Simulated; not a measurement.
Runs of the program on TlCrTe2. Symmetry: P-3m1, No. 164, trigonal system. Conventional cell: a = 4.110 Å, b = 4.110 Å, c = 7.949 Å, α = 90.00°, β = 90.00°, γ = 120.00°. Tl (site symmetry -3m) is surrounded by 6 Te at 3.46 Å and 2 Cr at 3.97 Å. Te (site symmetry 3m) has 3 Cr at 2.78 Å as nearest neighbours. Cr (site symmetry -3m) is surrounded by 6 Te at 2.78 Å. The cell comes from a database or a generator and needn't be the stable form of this composition.

```tsv
level	U	hubbard projectors	double counting	gap on the mesh (eV)	pressure (GPa)	moment (μB)	largest force (eV/Å)
r2SCAN	-	-	-	none	0.0	3.05	0.03
r2SCAN+U	Cr d U = 3 eV	ortho-atomic (the default)	fll (the default)	none	1.7	3.06	(a)
r2SCAN+U	Cr d U = 5 eV	ortho-atomic (the default)	fll (the default)	none	2.9	3.08	0.55
r2SCAN+U	Cr d U = 6 eV	ortho-atomic (the default)	fll (the default)	none	3.4	(b)	0.66
r2SCAN+U	Cr d U = 2 eV	ortho-atomic (the default)	fll (the default)	none	1.1	3.06	0.19
r2SCAN+U	Cr d U = 1 eV	ortho-atomic (the default)	fll (the default)	none	0.5	3.05	0.08
r2SCAN+U	Cr d U = 8 eV	ortho-atomic (the default)	fll (the default)	none	4.3	3.13	0.87
r2SCAN+U	Cr d U = 4 eV	ortho-atomic (the default)	fll (the default)	none	2.3	3.07	0.43
```

Alike in all rows: task band structure; potentials or basis built-in PAW; spin collinear, ferromagnetic start; cell as given; k mesh 8 × 8 × 4; cutoff (eV) 500; smearing fermi-dirac 0.05 eV.

Problem. Fill in the values left out.

Solution. (a) 0.31; (b) 3.10.

Caveats: the magnetic or orbital state may not be the lowest; spin-orbit coupling is left out, which moves the levels of the heavy elements; a cell with one magnetic atom can't hold antiferromagnetic order, which such compounds often take; the PAW data sets come from PBE, with cores solved anew for the run's functional, which leaves a small shift of forces and pressure; the U is typed as a test and isn't derived for this compound (some runs).

A k mesh can miss the band edges, and the runs leave out spin-orbit coupling on Te, Tl.

A gap of «none» marks a metal or a gap under the smearing width.

Wall times with 4 atoms in the input: r2SCAN+U band structure (7 runs), 50 s to 6.9 min each; r2SCAN band structure, 61 s. They ran on 2 threads of Intel Xeon Platinum 8488C (Sapphire Rapids). Launch command: `dft run input.yaml --threads 2 --pin off --max-ram 5632MiB --backend cpu --events-out ev --progress --plain --runs-dir out`. This isn't a like-for-like benchmark. The hosts were shared, and the program was a development build.
